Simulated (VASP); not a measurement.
# W (Im-3m) in VASP: notebook, part 2 of 2

VASP 6.6.1. The steps go on from the part before.

### Step 5. Single point, PBE (a relaxed cell with its volume scaled by 0.91)

Input file INCAR:

```
SYSTEM = W
  ALGO = Normal
  EDIFF = 1E-7
  ENCUT = 520
  GGA = PE
  ISIF = 2
  ISMEAR = 0
  LASPH = .True.
  LCHARG = .False.
  LREAL = .False.
  LWAVE = .False.
  NELM = 60
  PREC = Accurate
  SIGMA = 0.1
```

Input file KPOINTS:

```
k-points
0
Gamma
  26 26 26
  0 0 0
```

Input file POSCAR:

```
W                                       
1.0
   -1.5433831588      1.5433831588      1.5433831588
    1.5433831588     -1.5433831588      1.5433831588
    1.5433831588      1.5433831588     -1.5433831588
  W             
     1
Direct
     0.0000000000000000    0.0000000000000000    0.0000000000000000
```

Potentials or basis: VASP PAW PBE potentials, release 64 (W_sv).

On the command line:

```console
$ cat potpaw_PBE.64/W_sv/POTCAR > POTCAR
$ mpirun -np 1 vasp_std > vasp.out
```

OUTCAR:

```text
SYSTEM = W
   EDIFF = 1E-7
   ENCUT = 520
   GGA = PE
   ISIF = 2
   ISMEAR = 0
   LASPH = .True.
   LREAL = .False.
   NELM = 60
   PREC = Accurate

 ion  position               nearest neighbor table
   1  0.000  0.000  0.000-

  LATTYP: Found a body centered cubic cell.
 ALAT       =     3.0867663176

  Lattice vectors:

 A1 = (  -1.5433831588,   1.5433831588,   1.5433831588)
 A2 = (   1.5433831588,  -1.5433831588,   1.5433831588)
 A3 = (   1.5433831588,   1.5433831588,  -1.5433831588)
[... 506 lines left out ...]
      2     -26.4702      2.00000
      3     -25.4543      2.00000
      4     -24.9878      2.00000
      5       5.9091      2.00000
      6       8.8073      2.00000
      7      12.1944      2.00000
      8      14.9942      0.00000
      9      15.8707      0.00000
     10      18.2106      0.00000
     11      25.0412      0.00000

 [... further k-points ...]
[... 5 lines left out ...]
  --------------------------------------------------------------------------------------
  -------------------------------------------------------------------------------------
  Total        3.2149033      3.2149033      3.2149033      0.0000000      0.0000000     -0.0000000
  in kB      350.2653948    350.2653948    350.2653948      0.0000000      0.0000000     -0.0000000
  external PRESSURE =     350.2653948 kB  Pullay stress =       0.0000000 kB

 VOLUME and BASIS-vectors are now :
 -----------------------------------------------------------------------------
  energy-cutoff  :      520.00
  volume of cell :       14.71
      direct lattice vectors                 reciprocal lattice vectors
    -1.543383159  1.543383159  1.543383159     0.000000000  0.323963623  0.323963623
     1.543383159 -1.543383159  1.543383159     0.323963623  0.000000000  0.323963623
     1.543383159  1.543383159 -1.543383159     0.323963623  0.323963623  0.000000000

 POSITION                                       TOTAL-FORCE (eV/Angst)
 -----------------------------------------------------------------------------------
      0.00000      0.00000      0.00000        -0.000000      0.000000     -0.000000
 -----------------------------------------------------------------------------------
    total drift:                                0.000000      0.000000      0.000000

  FREE ENERGIE OF THE ION-ELECTRON SYSTEM (eV)
  ---------------------------------------------------
  free  energy   TOTEN  =       -12.8087737843 eV

  energy  without entropy=      -12.8069094724  energy(sigma->0) =      -12.80784163
```

stdout:

```text
POSCAR found type information on POSCAR W
 POSCAR found :  1 types and       1 ions
 scaLAPACK will be used
 LDA part: xc-table for (Slater+PW92), standard interpolation
 POSCAR, INCAR and KPOINTS ok, starting setup
 FFT: planning ... GRIDC
 FFT: planning ... GRID_SOFT
 FFT: planning ... GRID
 WAVECAR not read
 entering main loop
```

It took 34 s on 1 thread of Intel Xeon Platinum 8488C (Sapphire Rapids), shared host; peak memory 0.19 GiB.

Results:

* Free energy: -12.8088 eV
* Pressure: 35.0 GPa
* Band gap on the k mesh: none (metal or under the smearing width)

Levels at points of the mesh, in eV from the Fermi level:
| k point | band 3 | band 4 | band 5 | band 6 | band 7 | band 8 | band 9 | band 10 | band 11 |
| --- | --- | --- | --- | --- | --- | --- | --- | --- | --- |
| (0.00, 0.00, 0.00) | -37.56 | -37.56 | -10.08 | -1.40 | -1.40 | -1.40 | 2.41 | 2.41 | 14.65 |
| (0.50, 0.00, 0.00) | -38.09 | -37.58 | -6.82 | -3.99 | 0.94 | 2.35 | 3.43 | 6.82 | 11.64 |
| (0.50, 0.50, 0.50) | -38.70 | -38.70 | -6.50 | -6.50 | 5.70 | 5.70 | 5.70 | 8.85 | 8.85 |

Caveat: the pressure on the cell as given is tens of GPa.

### Step 6. Single point, PBE (a relaxed cell with its volume scaled by 1.09)

INCAR is that of step 5.

KPOINTS is that of step 5.

Input file POSCAR:

```
W                                       
1.0
   -1.6390874518      1.6390874518      1.6390874518
    1.6390874518     -1.6390874518      1.6390874518
    1.6390874518      1.6390874518     -1.6390874518
  W             
     1
Direct
     0.0000000000000000    0.0000000000000000    0.0000000000000000
```

Potentials or basis: VASP PAW PBE potentials, release 64 (W_sv).

On the command line:

```console
$ cat potpaw_PBE.64/W_sv/POTCAR > POTCAR
$ mpirun -np 1 vasp_std > vasp.out
```

Wall time 35 s (1 thread of Intel Xeon Platinum 8488C (Sapphire Rapids), shared host); peak memory 0.22 GiB.

It converged, with:

* Free energy: -12.8498 eV
* Pressure: -21.8 GPa
* Band gap on the k mesh: none (metal or under the smearing width)

Levels at points of the mesh, in eV from the Fermi level:
| k point | band 3 | band 4 | band 5 | band 6 | band 7 | band 8 | band 9 | band 10 | band 11 |
| --- | --- | --- | --- | --- | --- | --- | --- | --- | --- |
| (0.00, 0.00, 0.00) | -38.02 | -38.02 | -9.03 | -1.06 | -1.06 | -1.06 | 2.02 | 2.02 | 14.28 |
| (0.50, 0.00, 0.00) | -38.32 | -38.02 | -5.61 | -3.08 | 0.40 | 1.86 | 2.72 | 5.27 | 9.48 |
| (0.50, 0.50, 0.50) | -38.66 | -38.66 | -5.02 | -5.02 | 4.45 | 4.45 | 4.45 | 7.47 | 7.47 |

Caveat: so large a pressure means that the cell lies far from this level's equilibrium, or that cutoff or potentials fall short.

### Step 7. Overview

```csv
cell,gap on the mesh (eV),pressure (GPa)
a relaxed cell with its volume scaled by 1.03,none,-8.4
a relaxed cell with its volume scaled by 0.94,none,21.4
a relaxed cell with its volume scaled by 1.06,none,-15.7
a relaxed cell with its volume scaled by 0.91,none,35.0
a relaxed cell with its volume scaled by 1.09,none,-21.8
```

Alike in all rows: task single point; level PBE; potentials or basis VASP PAW PBE potentials, release 64 (W_sv); no spin polarisation; k mesh 26 × 26 × 26; cutoff (eV) 520; smearing gaussian 0.1 eV.

Caveats: so large a pressure means that the cell lies far from this level's equilibrium, or that cutoff or potentials fall short (some runs); the pressure on the cell as given is tens of GPa (some runs).

Absolute energies hang on the potentials; compare differences alone.
